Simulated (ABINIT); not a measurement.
Input of an ABINIT 10.8.3 (patched build) run:

run.abi

```
# Pseudopotentials
pp_dirpath "./"
pseudos "Rh.GGA_PBE-JTH.xml, Mn.GGA_PBE-JTH.xml"

# Structure
acell 5.2514159583 5.2514159583 6.7274250037
rprim
     1.0000000000     0.0000000000     0.0000000000
     0.0000000000     1.0000000000     0.0000000000
     0.0000000000     0.0000000000     1.0000000000
ntypat 2
znucl 45 25
natom 2
typat 1 2
xred
     0.5000000000     0.5000000000     0.5000000000
     0.0000000000     0.0000000000     0.0000000000

# Plane-wave basis
ecut 707.496042 eV
pawecutdg 48.0

# k points
kptopt 1
ngkpt 10 10 8
nshiftk 1
shiftk 0.0 0.0 0.0

# Exchange and correlation
ixc 11

# Bands and occupations
nband 22
occopt 3
tsmear 0.00183747

# Spin
nsppol 2
spinat
     0.0000000000     0.0000000000     0.6000000000
     0.0000000000     0.0000000000     4.0000000000

# SCF cycle
nstep 100
tolvrs 1.0e-9

# Output
iomode 3
prtwf 0
prtden 0
prteig 0
prtebands 0
```

Potentials or basis: JTH PAW PBE v2.0.

The run is started by

```sh
$ abinit run.abi > log 2>&1
```

Problem. Predict the pressure.

Solution. 0.2 GPa.

Problem. Estimate the band gap on the k mesh.

Solution. None (metal or under the smearing width).

Problem. Predict the site moments.

Solution. Rh +0.07; Mn +3.14 μB.

Problem. Estimate the net moment.

Solution. 3.33 μB per cell.

Stress tensor (GPa, compression positive):
```
 2.39  0.00  0.00
 0.00  2.39  0.00
 0.00  0.00 -4.08
```

Caveat: small starting moments can end in a higher magnetic state in this program.

The PBE single point behind this (2 atoms in its input) took 5.6 min of wall time on one thread of Arm Neoverse V2. The host was shared, so the time is rough.
